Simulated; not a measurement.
# VPt$_{2}$: reading a single point

```
CELL_PARAMETERS angstrom
0.00000 0.00000 3.76009
-2.70133 8.23559 0.00000
1.35066 4.11780 -1.88005
ATOMIC_POSITIONS crystal
Pt 0.17050 0.17050 0.34100
Pt 0.67050 0.67050 0.34100
Pt 0.32950 0.32950 0.65900
Pt 0.82950 0.82950 0.65900
V 0.00000 0.00000 0.00000
V 0.50000 0.50000 0.00000
```

Single point with PBEsol, spin-orbit coupling. Cutoff 420 eV, PAW datasets, 7×4×7 Γ-centred k mesh, fermi-dirac filling (width 0.1 eV).

The state carries no moments; the state need not be the lowest.

- Electronic structure: It is a metal, with about 4.3 states/eV a cell as the mean within 0.25 eV of the Fermi level, mostly V d (57 %) and Pt d (33 %).
- Formation energy: -0.55 eV an atom against the elements' usual phases (free molecules for gases, crystals otherwise, with no correction for O₂ or N₂), so it is bound against them; other compounds may still compete. Relaxing would lower it.
- Charges: Bader charges in e: V +1.20, Pt -0.60. In the mean V gives up most and Pt takes most.
- Stress: The pressure is 4.8 GPa (compression positive), so with the atoms held at these fractions the cell would first expand. The principal stresses 3.4, 3.9, 7.1 GPa differ, so its shape would change too.

Origin: a database entry at a rescaled volume. Caveats: the k mesh is coarse if the cell is a metal; the SCF threshold is loose for a stress.

The run behind this (6 atoms in its input) took 13 min of wall time on 2 threads (processor not recorded). The program was a development build.
